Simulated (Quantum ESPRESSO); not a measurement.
# ThTe (P1) in Quantum ESPRESSO: convergence with k mesh

Aim: find how far k mesh must go before the results for ThTe settle, at PBE. This setting moves, with any that are tied to it; all else stays.

All numbers are computed with Quantum ESPRESSO 7.5; they aren't measurements. Logs are shortened: lines on timing, memory, paths and dates and some standing lists are left out, and cuts for length are marked.

### Step 1. The cell of the first run

The typed cell holds 2 atoms: a = 3.838 Å, b = 3.838 Å, c = 3.838 Å, α = 90.00°, β = 90.00°, γ = 90.00°.

The cell isn't the ideal one: atoms moved at random, drawn with an rms of 0.05 Å.

### Step 2. With k mesh 1 × 1 × 1

pw.in reads:

```
&CONTROL
  calculation = 'scf'
  prefix = 'pwscf'
  outdir = './tmp'
  pseudo_dir = './pseudo'
  tprnfor = .true.
  tstress = .true.
  disk_io = 'nowf'
/
&SYSTEM
  ibrav = 0
  nat = 2
  ntyp = 2
  ecutwfc = 82
  nbnd = 27
  occupations = 'smearing'
  smearing = 'mv'
  degauss = 0.00367493
/
&ELECTRONS
  conv_thr = 4d-10
  electron_maxstep = 120
  mixing_beta = 0.5
/
ATOMIC_SPECIES
Th   232.0377 Th.upf
Te   127.6000 Te.upf
CELL_PARAMETERS angstrom
   3.8380000000    0.0000000000    0.0000000000
   0.0000000000    3.8380000000    0.0000000000
   0.0000000000    0.0000000000    3.8380000000
ATOMIC_POSITIONS crystal
Th     0.4936690000    0.5031530000    0.4971660000
Te    -0.0071300000    0.0068210000    0.0122140000
K_POINTS automatic
1 1 1 0 0 0
```

Potentials or basis: unnamed-code NC SR PBE actinides with PseudoDojo.

Started as:

```sh
> OMP_NUM_THREADS=1 mpirun -n 2 pw.x -in pw.in > pw.out
```

Run time: 5.4 s. Hardware: 2 MPI ranks of Arm Neoverse V1, shared host; peak memory 0.14 GiB.

Results:

- Free energy: -7567.5211 eV
- Pressure: 24.7 GPa
- Largest force: 4.168 eV/Å

### Step 3. With k mesh 2 × 2 × 2

pw.in: that of step 2 with these lines changed.

```diff
@@ -35,2 +35,2 @@
 K_POINTS automatic
-1 1 1 0 0 0
+2 2 2 0 0 0
```

Potentials or basis: unnamed-code NC SR PBE actinides with PseudoDojo.

Started as:

```sh
> OMP_NUM_THREADS=1 mpirun -n 2 pw.x -in pw.in > pw.out
```

It took 11 s on 2 MPI ranks of Arm Neoverse V1, shared host; peak memory 0.16 GiB.

What came out:

* Free energy: -7576.2317 eV
* Pressure: -0.6 GPa
* Largest force: 0.193 eV/Å
* Band gap on the k mesh: none (metal or under the smearing width)

### Step 4. With k mesh 3 × 3 × 3

pw.in: that of step 3 with these lines changed.

```diff
@@ -35,2 +35,2 @@
 K_POINTS automatic
-2 2 2 0 0 0
+3 3 3 0 0 0
```

Started as:

```sh
> OMP_NUM_THREADS=1 mpirun -n 2 pw.x -nk 2 -in pw.in > pw.out
```

Wall time 19 s (2 MPI ranks of Arm Neoverse V1, shared host); peak memory 0.18 GiB.

Results:

| Item | Value |
| --- | --- |
| Free energy | -7575.5469 eV |
| Pressure | 3.0 GPa |
| Largest force | 0.273 eV/Å |
| Band gap on the k mesh | none (metal or under the smearing width) |

### Step 5. With k mesh 4 × 4 × 4

pw.in: that of step 4 with these lines changed.

```diff
@@ -35,2 +35,2 @@
 K_POINTS automatic
-3 3 3 0 0 0
+4 4 4 0 0 0
```

Started as:

```sh
> OMP_NUM_THREADS=1 mpirun -n 2 pw.x -nk 2 -in pw.in > pw.out
```

Wall time 42 s (2 MPI ranks of Arm Neoverse V1, shared host); peak memory 0.22 GiB.

Results (log left out):

* Free energy: -7575.5916 eV
* Pressure: 2.4 GPa
* Largest force: 0.259 eV/Å
* Band gap on the k mesh: none (metal or under the smearing width)

### Step 6. With k mesh 5 × 5 × 5

pw.in: that of step 5 with these lines changed.

```diff
@@ -35,2 +35,2 @@
 K_POINTS automatic
-4 4 4 0 0 0
+5 5 5 0 0 0
```

Potentials or basis: unnamed-code NC SR PBE actinides with PseudoDojo.

Started as:

```sh
> OMP_NUM_THREADS=1 mpirun -n 2 pw.x -nk 2 -in pw.in > pw.out
```

It took 82 s on 2 MPI ranks of Arm Neoverse V1, shared host; peak memory 0.28 GiB.

The run converged. Its results:

| Item | Value |
| --- | --- |
| Free energy | -7575.7303 eV |
| Pressure | 1.4 GPa |
| Largest force | 0.230 eV/Å |
| Band gap on the k mesh | none (metal or under the smearing width) |

### Step 7. With k mesh 6 × 6 × 6

pw.in: that of step 6 with these lines changed.

```diff
@@ -35,2 +35,2 @@
 K_POINTS automatic
-5 5 5 0 0 0
+6 6 6 0 0 0
```

Started as:

```sh
> OMP_NUM_THREADS=1 mpirun -n 2 pw.x -nk 2 -in pw.in > pw.out
```

Run time: 2.4 min. Hardware: 2 MPI ranks of Arm Neoverse V1, shared host; peak memory 0.38 GiB.

The run converged. Its results:

* Free energy: -7575.8343 eV
* Pressure: 1.0 GPa
* Largest force: 0.255 eV/Å
* Band gap on the k mesh: none (metal or under the smearing width)

### Step 8. With k mesh 7 × 7 × 7

pw.in: that of step 7 with these lines changed.

```diff
@@ -35,2 +35,2 @@
 K_POINTS automatic
-6 6 6 0 0 0
+7 7 7 0 0 0
```

Potentials or basis: unnamed-code NC SR PBE actinides with PseudoDojo.

Started as:

```sh
> OMP_NUM_THREADS=1 mpirun -n 2 pw.x -nk 2 -in pw.in > pw.out
```

pw.out:

```text
[... set-up lines left out ...]
     Self-consistent Calculation

     iteration #  1     ecut=    82.00 Ry     beta= 0.50
     Davidson diagonalization with overlap
     ethr =  1.00E-02,  avg # of iterations =  2.2

     Threshold (ethr) on eigenvalues was too large:
     Diagonalizing with lowered threshold

     Davidson diagonalization with overlap
     c_bands:  1 eigenvalues not converged
     ethr =  2.37E-05,  avg # of iterations =  8.3

     total energy              =    -556.80747673 Ry
     estimated scf accuracy    <       0.01075457 Ry

     iteration #  2     ecut=    82.00 Ry     beta= 0.50
     Davidson diagonalization with overlap
     ethr =  2.83E-05,  avg # of iterations =  2.2

     total energy              =    -556.80868828 Ry
     estimated scf accuracy    <       0.00145088 Ry

     iteration #  3     ecut=    82.00 Ry     beta= 0.50
     Davidson diagonalization with overlap
     ethr =  3.82E-06,  avg # of iterations =  5.7

     total energy              =    -556.80888128 Ry
     estimated scf accuracy    <       0.00019650 Ry

     iteration #  4     ecut=    82.00 Ry     beta= 0.50
     Davidson diagonalization with overlap
     ethr =  5.17E-07,  avg # of iterations =  3.0
     Minimization algorithm failed to find Fermi energy: reverting to bisection
     Possible cause: smearing is larger than the electronic band-gap.

     total energy              =    -556.80890194 Ry
     estimated scf accuracy    <       0.00001848 Ry

     iteration #  5     ecut=    82.00 Ry     beta= 0.50
     Davidson diagonalization with overlap
     ethr =  4.86E-08,  avg # of iterations =  2.8

     total energy              =    -556.80890396 Ry
     estimated scf accuracy    <       0.00000046 Ry

     iteration #  6     ecut=    82.00 Ry     beta= 0.50
     Davidson diagonalization with overlap
     ethr =  1.22E-09,  avg # of iterations =  5.3

     total energy              =    -556.80890416 Ry
     estimated scf accuracy    <       0.00000008 Ry

     iteration #  7     ecut=    82.00 Ry     beta= 0.50
     Davidson diagonalization with overlap
     ethr =  2.15E-10,  avg # of iterations =  2.5

     total energy              =    -556.80890417 Ry
     estimated scf accuracy    <       0.00000001 Ry

     iteration #  8     ecut=    82.00 Ry     beta= 0.50
     Davidson diagonalization with overlap
     ethr =  3.62E-11,  avg # of iterations =  2.8

     total energy              =    -556.80890417 Ry
     estimated scf accuracy    <          7.1E-10 Ry

     iteration #  9     ecut=    82.00 Ry     beta= 0.50
     Davidson diagonalization with overlap
     ethr =  1.87E-12,  avg # of iterations =  4.6

     End of self-consistent calculation

     Number of k-points >= 100: set verbosity='high' to print the bands.

     the Fermi energy is    17.8115 ev

!    total energy              =    -556.80890417 Ry
     estimated scf accuracy    <          3.4E-11 Ry
     smearing contrib. (-TS)   =      -0.00012724 Ry
     internal energy E=F+TS    =    -556.80877693 Ry

     The total energy is F=E-TS. E is the sum of the following terms:
     one-electron contribution =    -217.91994727 Ry
     hartree contribution      =     113.81433893 Ry
     xc contribution           =     -85.42156452 Ry
     ewald contribution        =    -367.28160406 Ry

     convergence has been achieved in   9 iterations

     Forces acting on atoms (cartesian axes, Ry/au):

     atom    1 type  1   force =    -0.00051813    0.00239960    0.00976641
     atom    2 type  2   force =     0.00051813   -0.00239960   -0.00976641

     Total force =     0.014241     Total SCF correction =     0.000017

     Computing stress (Cartesian axis) and pressure

          total   stress  (Ry/bohr**3)                   (kbar)     P=       14.25
   0.00009801  -0.00000020  -0.00000081           14.42       -0.03       -0.12
  -0.00000020   0.00009782   0.00000370           -0.03       14.39        0.54
  -0.00000081   0.00000370   0.00009477           -0.12        0.54       13.94

=------------------------------------------------------------------------------=
   JOB DONE.
=------------------------------------------------------------------------------=
```

Run time: 3.8 min. Hardware: 2 MPI ranks of Arm Neoverse V1, shared host; peak memory 0.5 GiB.

What came out:

```yaml
Free_energy: -7575.7711 eV
Pressure: 1.4 GPa
Largest_force: 0.259 eV/Å
Band_gap_on_the_k_mesh: none (metal or under the smearing width)
```

### Step 9. The series at a glance

```
   k mesh  energy less the tightest run, at zero smearing (meV/atom)  pressure (GPa)  largest force (eV/Å)  SCF cycles  CPU time (s)
1 × 1 × 1                                                    4124.98           24.67                 4.168          35            11
2 × 2 × 2                                                    -230.31           -0.56                 0.193           9            23
3 × 3 × 3                                                     112.09            2.97                 0.273           9            38
4 × 4 × 4                                                      89.75            2.42                 0.259           8            83
5 × 5 × 5                                                      20.38            1.44                 0.230           9           160
6 × 6 × 6                                                     -31.61            0.96                 0.255           9           290
7 × 7 × 7                                                       0.00            1.42                 0.259           9           460
```

Against the tightest run, the largest force stays within 0.005 eV/Å from 6 × 6 × 6 on. Not settled before the last step: the energy (to 1 meV/atom), the pressure (to 0.1 GPa). Meshes of other sizes hit other points, so gaps and Fermi surfaces needn't settle smoothly. The tightest run that finished is the yardstick and may itself not be fully converged.

Caveats: spin-orbit coupling is left out, which moves the levels of the heavy elements.
